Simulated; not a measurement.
The following input was run with an electronic-structure code.

```yaml
crystal:
  lattice:
    - [3.5027158131, 0.0, 0.0]
    - [-1.7513579066, 3.0334408764, 0.0]
    - [0.0, 0.0, 3.84680772]
  atoms:
    - { symbol: "Y", position: [0.0, 0.0, 0.0] }
    - { symbol: B, position: [0.3333333333, 0.6666666667, 0.5] }
    - { symbol: B, position: [0.6666666667, 0.3333333333, 0.5] }
basis:
  ecutwfc: 420
kpoints:
  mp_grid: { grid: [15, 15, 12] }
hamiltonian:
  xc: pbe
scf:
  occupations: { method: gaussian, width: 0.1 }
output:
  forces: true
  stress: true
  eigenvalues: true
```

Command:
```bash
dft run input.yaml --threads 1 --pin off --max-ram 1331MiB --backend cpu --events-out ev --progress --plain --runs-dir out
```

Theory: DFT PBE, scalar-relativistic, plane waves, PAW.

Part of what the program printed, abridged (final results; tables in files aren't shown):

```
SCF 1 converged in 6 iterations: F = -4161.908815 eV  dr2 = 2.08e-8
SCF converged after 6 iterations
Free energy (F): -4161.908815 eV
Harris-Foulkes:  -4161.908815 eV  (|F-HF|=1.66e-8)
Internal energy: -4161.903937 eV  (E = F + TS)
E sigma→0 (E₀):  -4161.906376 eV
Entropy (-TS):   -0.004877 eV (-1.626 meV/atom)
Fermi energy:    10.543596 eV
--- Per-component energies (eV) ---
  E_band       = -67.110118
  E_kinetic    = 394.387377
  E_local      = -537.678793  (includes V_loc(G=0)·N_el)
  E_nonlocal   = 71.447585
  E_hartree    = 168.162507
  E_xc         = -236.084057
  E_vxc        = -273.499694  (∫ρ·V_xc dr)
  E_paw        = -2982.034306  (= ΣΔE_a)
  E_vpaw       = -58.088441  (= ΣTr[D̂ρ^β])
  E_aug_tail   = -0.000001  (compensation charges beyond the density's cutoff)
  E_ewald      = -1040.104250
  E_smearing   = -0.004877  (= −TS)
--- Forces (eV/Å), atoms counted from 1 ---
  atom   1  Y      0.00000000     0.00000000     0.00000000
  atom   2  B      0.00000000     0.00000000     0.00000000
  atom   3  B      0.00000000     0.00000000     0.00000000
--- Stress (GPa, compression-positive) ---
      -20.447724       0.000000       0.000000
        0.000000     -20.447724       0.000000
        0.000000       0.000000      -5.972627
  P = ⅓ Tr σ = -15.6227 GPa (-156.227 kbar)
--- Band table (eV; the first three rows and the last of 189) ---
  k-point 0: bands = ["-30.9400", "-11.0094", "-10.7047", "-10.7047", "0.3260", "9.5352", "9.5352", "9.5402", "10.2338", "14.0347", "15.6437", "15.6437", "15.7035"]
  k-point 1: bands = ["-30.9392", "-11.0281", "-10.7034", "-10.7034", "0.4033", "8.9295", "9.5832", "9.5832", "10.8303", "14.0718", "14.7436", "14.7436", "15.5817"]
  k-point 2: bands = ["-30.9371", "-11.0786", "-10.7000", "-10.7000", "0.6239", "8.0731", "9.7232", "9.7232", "11.6638", "13.9589", "13.9589", "14.1826", "15.1252"]
  k-point 188: bands = ["-30.8584", "-11.0988", "-11.0988", "-11.0853", "3.8430", "3.8430", "7.4556", "9.4786", "9.4786", "16.3268", "16.9210", "16.9210", "17.0873"]
```

The run converged.

Timing: the PBE single point behind this (3 atoms in its input) took 5.9 s of wall time on one thread (processor not recorded). The program was a development build.
